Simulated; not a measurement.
Relaxing Y2InNi2

Theory: DFT PBE, scalar-relativistic, plane waves, PAW.

The start is a database structure of Y2InNi2, space group Cmmm (No. 65).

The final relaxation ran on this input, with the default PAW datasets:

```yaml
crystal:
  lattice:
    - [1.9273445335, -7.0824911029, 0.0]
    - [1.9273445335, 7.0824911029, 0.0]
    - [0.0, 0.0, 3.71883152]
  atoms:
    - { symbol: "Y", position: [0.3631414, 0.6368586, 0.5] }
    - { symbol: "Y", position: [0.6368586, 0.3631414, 0.5] }
    - { symbol: In, position: [0.0, 0.0, 0.0] }
    - { symbol: Ni, position: [0.79995748, 0.20004252, 0.0] }
    - { symbol: Ni, position: [0.20004252, 0.79995748, 0.0] }
basis:
  ecutwfc: 420
kpoints:
  mp_grid: { grid: [10, 10, 10] }
hamiltonian:
  xc: pbe
scf:
  occupations: { method: gaussian, width: 0.1 }
output:
  forces: true
  stress: true
  eigenvalues: true
relax:
  adjacent_minimum: "off"
  f_tol: 0.01
  max_steps: 80
  cell: { stress_tol: 0.05 }
```

Launched as:

```bash
dft run input.yaml --threads 1 --pin off --max-ram 2560MiB --backend cpu --events-out ev --progress --plain --runs-dir out
```

It took 6.3 min on 1 thread of Arm Neoverse V2, on a shared host, peak memory 0.83 GiB.

End of the output:

```
SCF converged after 6 iterations
Free energy (F): -24977.326587 eV
Harris-Foulkes:  -24977.326587 eV  (|F-HF|=7.28e-12)
Internal energy: -24977.312918 eV  (E = F + TS)
E sigma→0 (E₀):  -24977.319752 eV
Entropy (-TS):   -0.013669 eV (-2.734 meV/atom)
Fermi energy:    12.438315 eV
--- Per-component energies (eV) ---
  E_band       = -931.001951
  E_kinetic    = 1424.016506
  E_local      = -12451.884016  (includes V_loc(G=0)·N_el)
  E_nonlocal   = 1741.168026
  E_hartree    = 5272.244244
  E_xc         = -733.126384
  E_vxc        = -718.136862  (∫ρ·V_xc dr)
  E_paw        = -13070.026412  (= ΣΔE_a)
  E_vpaw       = -1470.655054  (= ΣTr[D̂ρ^β])
  E_aug_tail   = 0.001129  (compensation charges beyond the density's cutoff)
  E_ewald      = -7159.706011
  E_smearing   = -0.013669  (= −TS)
  E_closure    =  0.000000  (closes the sum)
  Σ components = -24977.326587   (vs F -24977.326587, Δ=0.00e0)
--- Forces (eV/Å), atoms counted from 1 ---
  atom   1  Y      0.00000000     0.00070153     0.00000000
  atom   2  Y      0.00000000    -0.00070153     0.00000000
  atom   3  In     0.00000000     0.00000000     0.00000000
  atom   4  Ni     0.00000000     0.00055617     0.00000000
  atom   5  Ni     0.00000000    -0.00055617     0.00000000
  max |Σ_I F_I| component: 0.00e0 eV/Å
--- Stress (GPa, compression-positive) ---
       -0.002277       0.000000       0.000000
        0.000000      -0.006687       0.000000
        0.000000       0.000000       0.000031
  P = ⅓ Tr σ = -0.0030 GPa (-0.030 kbar)
--- Relaxed structure (6 steps of the walk, 6 accepted, 1 SCFs on fresh bases) ---
  F+E_penalty+E_count = -24977.32658654 eV   max|allowed force component| = 7.015e-4 eV/Å   (the final SCF, on the basis selected at the relaxed cell)
  cell:  # Å, volume = 103.3821 Å³
    - [1.975001, -7.125931, 0.000000]
    - [1.975001, 7.125931, 0.000000]
    - [0.000000, 0.000000, 3.672877]
  atoms:
    - { symbol: Y, position: [0.361924, 0.638076, 0.5] }
    - { symbol: Y, position: [0.638076, 0.361924, 0.5] }
    - { symbol: In, position: [0.000000, 0.000000, 0.000000] }
    - { symbol: Ni, position: [0.800375, 0.199625, 0.000000] }
    - { symbol: Ni, position: [0.199625, 0.800375, 0.000000] }
```

Total energies depend on the potentials used, so only differences within one code and one set of settings carry meaning.

The result has space group Cmmm (No. 65). Around Y lie 6 Ni at 2.84–2.95 Å (next In at 3.34 Å); In has 2 Ni at 2.85 Å (next Y at 3.34 Å); Ni is coordinated by 2 Ni at 2.44 Å, 6 Y at 2.84–2.95 Å and 1 In at 2.85 Å.

Against the elements it lies at -0.54 eV/atom. Formation energies are uncorrected and refer to the elements' standard structures at the same level.

The k mesh leaves about 4 meV/atom of noise in metals.

A structure relaxed within its symmetry needn't be a true minimum.